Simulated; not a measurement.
The system is CrB2.

```xyz
3
Lattice="2.9700 0.0000 0.0000 -1.4850 2.5721 0.0000 0.0000 0.0000 3.0700" Properties=species:S:1:pos:R:3 pbc="T T T"
Cr    0.0000    0.0000    0.0000
B     1.4850    0.8574    1.5350
B     0.0000    1.7147    1.5350
```

Base run:

| Quantity | Value |
| --- | --- |
| Program | unnamed code |
| Functional | LDA |
| Potentials or basis | built-in PAW |
| Cutoff | 420 eV (not typed: the program's choice for these potentials) |
| k mesh | 10 × 10 × 9 |
| Occupations | fermi-dirac, width 0.05 eV |
| Spin | collinear spin, ferromagnetic start |
| Starting moments | [3.0, 0.0, 0.0] μB |

Its results: band gap on the k mesh none (metal or under the smearing width); pressure -19.8 GPa; net moment 0.85 μB per cell; site moments Cr +0.79; B -0.00 μB.

Task: The run is repeated on the same cell with these changes: functional from LDA to r2SCAN; cutoff from 420 eV (not typed: the program's choice for these potentials) to 500 eV (not typed: the program's choice for these potentials). What comes out?

Result: Band gap on the k mesh none (metal or under the smearing width); pressure 1.4 GPa; net moment 2.02 μB per cell; site moments Cr +2.00; B -0.04 μB.

Caveats: a cell with one magnetic atom can't hold antiferromagnetic order, which such compounds often take; the PAW data sets come from PBE, with cores solved anew for the run's functional, which leaves a small shift of forces and pressure; the magnetic or orbital state may not be the lowest (some runs).

Wall-clock times with 3 atoms in the input: LDA band structure, 6.4 s on one thread of Intel Xeon at 2.3 GHz; r2SCAN band structure, 8.9 s on 2 threads of Arm Neoverse V2. Launch command of the longer: `dft run input.yaml --threads 2 --pin off --max-ram 5632MiB --backend cpu --events-out ev --progress --plain --runs-dir out`. Each time covers all that its run computed. The hosts were shared, and the program was a development build.
